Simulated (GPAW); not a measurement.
Runs of GPAW 26.7.0 on Ga. Symmetry: Cmcm, No. 63, orthorhombic system. Conventional cell: a = 7.634 Å, b = 4.653 Å, c = 4.488 Å, α = 90.00°, β = 90.00°, γ = 90.00°. Around Ga (site symmetry m) lie 7 Ga at 2.48 to 2.76 Å. This isn't the form of Ga at room conditions, which is orthorhombic.

| level | gap on the mesh (eV) | pressure (GPa) | relaxed volume (Å³/atom) | largest force (eV/Å) |
| --- | --- | --- | --- | --- |
| PBEsol+D3(BJ)+ATM | none | 0.0 | 19.24 | - |
| PBEsol+D3 | none | 0.0 | (b) | 0.01 |
| PBEsol | none | 0.0 | 20.00 | 0.01 |
| PBEsol+D3(BJ) | none | 0.0 | 19.17 | - |
| PBEsol+D4 | none | 0.0 | (a) | - |

Alike in all rows: task relaxation of cell and atoms; potentials or basis PAW data sets generated in the run's folder for this functional, pw; no spin polarisation; cell relaxed; k mesh 6 × 6 × 5; cutoff (eV) 600; smearing fermi-dirac 0.05 eV.

Task: Fill in the values left out.

Result: (a) 19.26; (b) 19.61.

Caveats: the real-space grid changes only in steps as the cell moves; pairwise dispersion overbinds metals, which lowers pressure and volume (some runs).

A k mesh can miss the band edges, and the runs leave out spin-orbit coupling on Ga.

A gap of «none» marks a metal or a gap under the smearing width.

Run times: 5 timed runs behind this (inputs of 4 atoms) needed 5 to 9.1 min of wall time each (median 8.9 min), on one thread of Arm Neoverse V1. Among them: PBEsol+D3 cell relaxation, 5 min; PBEsol cell relaxation, 5.7 min; PBEsol+D3(BJ) cell relaxation, 8.9 min; PBEsol+D4 cell relaxation, 9.1 min. Each time covers all that its run computed. The hosts were shared, so the times are rough.
